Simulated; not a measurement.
## Cr: equation of state with PBEsol

Cr:

```
CELL_PARAMETERS angstrom
-1.48445 1.48445 1.48445
1.48445 -1.48445 1.48445
1.48445 1.48445 -1.48445
ATOMIC_POSITIONS crystal
Cr 0.00000 0.00000 0.00000
```

- Program: an electronic-structure code
- Task: equation of state
- Functional: PBEsol
- Potentials or basis: built-in PAW
- Cutoff: 420 eV
- Density cutoff: 1680 eV
- k mesh: 12 × 12 × 12
- Occupations: fermi-dirac, width 0.05 eV
- Spin: collinear spin, ferromagnetic start
- Starting moments: [3.0] μB

* Equilibrium volume: 11.14 Å³/atom (rough: see the caveat)
* Bulk modulus: 285 GPa (rough)

Energy against volume, from the lowest point:
```tsv
volume (Å³/atom)	energy (meV/atom)
12.299	0.00
12.561	40.12
12.823	85.71
13.084	136.11
13.346	190.76
13.608	249.11
13.870	310.70
```

All runs of the series together: 8.9 s on 2 threads of Intel(R) Xeon(R) Platinum 8488C (Sapphire Rapids), on a shared host.

Caveat: the minimum lies near or beyond the end of the volumes run.
